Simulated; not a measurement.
## Si vacancy in LaMnSi2, calculated

Computed with a plane-wave PAW code (scalar-relativistic, PAW set soft_2): PBEsol, collinear spin, 420 eV cutoff, k-mesh 4×4×3 shifted by half a step.

The relaxed host crystal (no gap at this level of theory):

```cif
data_structure
_symmetry_space_group_name_H-M 'P 1'
_symmetry_Int_Tables_number 1
_cell_length_a 8.9952
_cell_length_b 8.9952
_cell_length_c 3.9909
_cell_angle_alpha 90.000
_cell_angle_beta 90.000
_cell_angle_gamma 153.605
_cell_volume 143.56
loop_
_atom_site_label
_atom_site_type_symbol
_atom_site_fract_x
_atom_site_fract_y
_atom_site_fract_z
_atom_site_occupancy
La1 La 0.89677 0.10323 0.75000 1
La2 La 0.10323 0.89677 0.25000 1
Mn1 Mn 0.24943 0.75057 0.75000 1
Mn2 Mn 0.75057 0.24943 0.25000 1
Si1 Si 0.53669 0.46331 0.75000 1
Si2 Si 0.46331 0.53669 0.25000 1
Si3 Si 0.68056 0.31944 0.75000 1
Si4 Si 0.31944 0.68056 0.25000 1
```

Supercell of 16 atoms, rows of the matrix [[1,1,1],[1,1,-1],[0,1,0]] times the cell vectors; Si vacancy at (0.537, 0.463, 0.750) in fractions of the cell above. Atoms are relaxed at the host's cell. The cell loses 1 of its 8 Si, so this is a heavily defective crystal.

Distances from the empty Si site (Å), by shell of the perfect crystal:

| shell | perfect crystal | relaxed, charge 0 |
| --- | --- | --- |
| 2 Si | 2.37 | 2.31 |
| 1 Si | 2.52 | 2.60 |

```tsv
charge	moment of the cell (μB)	gap of the cell on the mesh (eV)
0	7.60	0.00
```

At charge 0 the unpaired electrons sit on atoms with moments (μB): 4 Mn of 1.78 to 1.91.

Formation energy of the neutral defect: 1.49 eV, taking atoms from and to the elements' standard states (no corrections for gases), so it belongs to those chemical potentials alone.

Caveats: small supercell, so energies and levels can be off by tenths of an eV; the atoms kept the symmetry of the start, so a distorted state could lie lower.

Wall time of the runs, where recorded: PBEsol single point (16 atoms), 5.5 s; PBEsol cell relaxation (2 runs, 8 atoms), 17 to 30 s each; PBEsol relaxation (15 atoms), 31 s. They ran on 8 threads of AMD EPYC 9R45 (Zen 5). Launch command: `dft run input.yaml --threads 8 --pin off --max-ram 14336MiB --backend cpu --events-out ev --progress --plain --runs-dir out`. The times give a sense of scale, and aren't a controlled comparison. The machines were shared, and the program was a development build.
